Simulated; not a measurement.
This script for a Berry-phase polarisation of CaS, space group Fm-3m with the Python package of the program (0.2.0) holds a mistake.

Script `berry_cas.py`:
```python
"""Change of polarisation in CaS when one atom moves."""

import logging
import sys

import dft as az
import numpy as np

logging.basicConfig(stream=sys.stdout, format="[%(levelname)s] %(message)s")
log = logging.getLogger("calc")
log.setLevel(logging.INFO)

XC = "PBE"
TOLERANCE = 1e-09
MAX_SCF = 65
OCCUPATIONS = "fixed"


def main() -> None:
    system = (
        az.Lattice.of((0.0, 2.843, 2.843), (2.843, 0.0, 2.843), (2.843, 2.843, 0.0))
        .atom("Ca", (0.0, 0.0, 0.0))
        .atom("S", (0.5, 0.5, 0.5))
    )

    def polarisation(structure):
        return (
            structure.calculation()
            .kpoints(6)
            .functional(XC)
            .scf(tolerance=TOLERANCE, max_iterations=MAX_SCF)
            .basis(19 * az.Ha)
            .spin("collinear", total=14, lock="hard")
            .occupations(OCCUPATIONS)
            .polarization(string_points=6)
            .run()
            .polarization()
        )


    vectors = np.array(system.lattice.vectors)
    shifted = system.move(0, to=np.array(system.sites[0].position) + 0.03 * np.linalg.inv(vectors)[0])
    before, after = polarisation(system), polarisation(shifted)
    for label, p in (("as typed", before), ("shifted", after)):
        print(label, "reduced polarisation:", [round(axis.reduced, 4) for axis in p.axes], "modulo", p.modulus)
    # take the change on the nearest branch, then turn it into a dipole per cell
    change = np.array([b.reduced - a.reduced for a, b in zip(before.axes, after.axes)])
    change -= before.modulus * np.round(change / before.modulus)
    dipole = change @ vectors
    print("dipole change (e A):", np.round(dipole, 4) + 0.0)
    print("column of the Born charge of", system.sites[0].symbol, "for a shift along x:", np.round(dipole / 0.03, 2) + 0.0)


if __name__ == "__main__":
    main()
```

```console
$ python berry_cas.py
RunWarning: iter 1: σ=0 fill of 15 bands saw a band overlap (occupied 15.7931 eV > unoccupied 13.2186 eV) — on an unconverged iterate often a transient of an unconverged empty band; one that stands at the close is told there (band_overlap_at_count); if the run fails to converge, the spectrum is likely genuinely metallic at σ=0 — use a smearing of finite width or the tetrahedron method (which not every kind of run takes: see the entry of scf.occupations.method in the input reference), with at least one empty band (raise scf.n_extra_bands, or leave it out; where the count is already the smallest k-point's plane-wave count, raise basis.ecutwfc first)
RunWarning: a fill by count may have filled part of one level: at k-index 3 in the ↑ solve channel the highest filled band, 11.993120 eV, and the lowest empty band, 11.993120 eV, stand 2.132e-14 eV apart, within the solve's uncertainty, 3.162e-5 eV. If they are one level, whatever splits it, however little, can move the result. A smearing (`scf.occupations.method` with a `width`) well over the split that the run's distortions make, where the deck can take one, can fill the level evenly. On an open shell (a free atom, a radical) an even fill, a smearing's or one that the run's symmetry operations hold, can lie tenths of an eV above a state that splits the level, and an energy difference taken against it is then off by as much. To look for that state on an open shell, re-run with `crystal.symmetry.detect: false`, without `crystal.symmetry.time_reversal: true` (on a non-collinear deck from a starting moment too), where the deck allows it, and compare the energies; that run can end on one of several states, or fail to converge. If the gap is true, a tighter SCF threshold (`scf.convergence.dr2_threshold`, or `saddle.dr2_threshold`, `phonons.dr2_threshold` by `fd` or [...]
RunWarning: the bands overlap at the fill by count (15 filled at each k-point of a channel): the highest filled level, 15.797233 eV at k-index 0 in the ↑ solve channel, stands 3.8041 eV over the lowest empty one, 11.993120 eV at k-index 3 in the ↑ solve channel, so that a fill of the lowest levels lies lower and no gap is reported. A metal, or a carrier in a host's bands, wants a smearing of finite width or the tetrahedron method (`scf.occupations.method`). A defect's level that its images broaden is meant whole, and this fill is then the right one; a shifted mesh or single k-points narrow the overlap. Unless the moment is held, both spin channels have one count: a state with a net moment wants it held (`magnetization.spin_locking.lock_magnetization: hard`). A magnetic insulator that has lost its moments can overlap so too
RunWarning: the bands of the NSCF analysis pass on 19 k-points overlap at the fill by count (15 filled at each k-point of a channel): the highest filled level, 15.797233 eV at k-index 0 in the ↑ solve channel, stands 3.8041 eV over the lowest empty one, 11.993120 eV at k-index 3 in the ↑ solve channel, so that a fill of the lowest levels lies lower and no gap is reported. A metal, or a carrier in a host's bands, wants a smearing of finite width or the tetrahedron method (`scf.occupations.method`). A defect's level that its images broaden is meant whole, and this fill is then the right one; a shifted mesh or single k-points narrow the overlap. Unless the moment is held, both spin channels have one count: a state with a net moment wants it held (`magnetization.spin_locking.lock_magnetization: hard`). A magnetic insulator that has lost its moments can overlap so too
RunWarning: output.polarization: not made: polarisation refused: the direct gap at k-point 0 of the string mesh (solve channel 0, both counted from 0) is not resolved. With the residual norms of the first empty band (8.346e-6 eV; at most 1.058e-5 eV in the metric of the inverse overlap operator) and the filled bands (combined, 2.887e-6 eV at most in the inverse overlap metric) taken off, rounding included, the gap is -1.347e-5 eV. It must exceed √2 times 2.887e-6 eV, the combined residual norm of the strings' filled bands. The crystal may not be an insulator on this mesh. For a poorly converged band edge, if the first empty band's residual norm is 1e-4 eV or more it has not converged: under output.polarization.states: scf, raise scf.n_extra_bands by a few; on either route, solve densely where the input allows it (scf.eigensolver.kind: dense) or, where the input allows it, switch output.polarization.states (scf or nscf). At 1e-5 eV or less it has converged: under states: scf several more bands can lower the norm a few times, only a dense solve goes further, and an input that allows none cannot resolve a gap narrower than what that norm allows. The run goes on to what it still can, and will not end as completed
Traceback (most recent call last):
  File "berry_cas.py", line 55, in <module>
    main()
    ~~~~^^
  File "berry_cas.py", line 43, in main
    before, after = polarisation(system), polarisation(shifted)
                    ~~~~~~~~~~~~^^^^^^^^
  File "berry_cas.py", line 36, in polarisation
    .run()
     ~~~^^
  ...
dft.StepError: polarisation refused: the direct gap at k-point 0 of the string mesh (solve channel 0, both counted from 0) is not resolved. With the residual norms of the first empty band (8.346e-6 eV; at most 1.058e-5 eV in the metric of the inverse overlap operator) and the filled bands (combined, 2.887e-6 eV at most in the inverse overlap metric) taken off, rounding included, the gap is -1.347e-5 eV. It must exceed √2 times 2.887e-6 eV, the combined residual norm of the strings' filled bands. The crystal may not be an insulator on this mesh. For a poorly converged band edge, if the first empty band's residual norm is 1e-4 eV or more it has not converged: under output.polarization.states: scf, raise scf.n_extra_bands by a few; on either route, solve densely where the input allows it (scf.eigensolver.kind: dense) or, where the input allows it, switch output.polarization.states (scf or nscf). At 1e-5 eV or less it has converged: under states: scf several more bands can lower the norm a few times, only a dense solve goes further, and an input that allows none cannot resolve a gap narrower than what that norm allows
```
(Warnings from the package without file and line, shortened; library frames cut from the traceback.)

What is wrong, and how is it mended?

The fault: an unphysical total moment is held. The correction:

```diff
--- before
+++ after
@@ -32,3 +32,2 @@
             .basis(19 * az.Ha)
-            .spin("collinear", total=14, lock="hard")
             .occupations(OCCUPATIONS)
```

After the fix:

```console
$ python berry_cas.py
as typed reduced polarisation: [3.0, 3.0, 3.0] modulo 2
shifted reduced polarisation: [2.9875, 3.0125, 3.0125] modulo 2
dipole change (e A): [0.0709 0.     0.    ]
column of the Born charge of Ca for a shift along x: [2.36 0.   0.  ]
```

What to keep in mind:
- Of the deposited cell: the entry's cell lengths or inner coordinates differ somewhat from later room-temperature determinations.
- The structure is a deposited one; some such entries were measured under pressure or heat, so a shift against it needn't be the functional's error alone.
- Polarisation is defined up to a quantum, so only the change along a continuous path has meaning.
- Timing: 7.1 s on 1 thread of AMD EPYC 7R43 64-Core Processor (Zen 3), with other jobs on the host, peak memory 0.41 GiB.
